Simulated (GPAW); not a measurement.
Ni3Pt:

```
CELL_PARAMETERS angstrom
3.62457 0.00000 0.00000
0.00000 3.62457 0.00000
0.00000 0.00000 3.62457
ATOMIC_POSITIONS crystal
Pt 0.00000 0.00000 0.00000
Ni 0.50000 0.50000 0.00000
Ni 0.00000 0.50000 0.50000
Ni 0.50000 0.00000 0.50000
```

The cell comes from a database or a generator and needn't be the stable form of this composition.

Base run:

```yaml
Program: GPAW 26.7.0
Functional: PBEsol
Potentials_or_basis: PAW data sets generated in the run's folder for this functional
Cutoff: 600 eV
Basis: pw
k_mesh: 6 × 6 × 6
Occupations: fermi-dirac, width 0.05 eV
Spin: collinear spin, ferromagnetic start
Starting_moments: "[0.0, 1.0, 1.0, 1.0] μB"
Hubbard_terms: Ni d U = 3 eV
```

Its results: pressure -2.0 GPa; net moment 2.96 μB per cell; site moments Pt +0.30; Ni +0.95 μB.

After a change of settings the same cell gave: pressure 3.2 GPa; net moment 2.94 μB per cell; site moments Pt +0.16; Ni +0.97 μB. Which change was it?
A. hubbard terms from Ni d U = 3 eV to none
B. hubbard terms from Ni d U = 3 eV to Ni d U = 4 eV
C. hubbard terms from Ni d U = 3 eV to Ni d U = 8 eV

B.

Caveats: the stock nickel data set gives pressures a few GPa off other programs; the U is typed as a test and isn't derived for this compound.

Not every run made on this cell is shown here.

Wall-clock times with 4 atoms in the input: PBEsol band structure, 2.3 min; PBEsol+U band structure (6 runs), 2.4 to 3.3 min each. They ran on one thread of AMD EPYC 9R45 (Zen 5). The times give a sense of scale, and aren't a controlled comparison. The hosts were shared with other jobs.
